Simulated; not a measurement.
CsAu: the effect of functional

Crystal: CsAu.

```
Au Cs
1.0
     4.31403    0.00000    0.00000
     0.00000    4.31403    0.00000
     0.00000    0.00000    4.31403
Au Cs
1 1
Direct
  0.00000 0.00000 0.00000
  0.50000 0.50000 0.50000
```

The cell isn't the ideal one: volume scaled by 1.04.

Alike in all runs:

| Quantity | Value |
| --- | --- |
| Program | unnamed code |
| Task | single point |
| Potentials or basis | all-electron LAPW, scalar-relativistic |
| Cutoff | 119 eV (chosen from the basis error) |
| Basis error allowed | 0.001 eV/atom |
| k mesh | 6 × 6 × 6 |
| Occupations | fermi-dirac, width 0.05 eV |
| Spin | no spin polarisation |

| functional | gap on the mesh (eV) | pressure (GPa) |
| --- | --- | --- |
| LDA | ? | ? |
| PBEsol | 0.95 | -1.2 |
| r2SCAN | 1.36 | -0.4 |

Problem. What does the run with functional LDA give?

Solution. gap on the mesh 0.94 eV; pressure -2.4 GPa.

Caveats: spin-orbit coupling is left out, which moves the levels of the heavy elements.

A k mesh can miss the band edges.

Runs at the PBE level aren't shown here.

Wall times with 2 atoms in the input: LDA single point, 4 s; PBEsol single point, 4.3 s; r2SCAN single point, 5.4 s. They ran on one thread of Intel Xeon 6975P-C (Granite Rapids). This isn't a like-for-like benchmark. The hosts were shared, and the program was a development build.
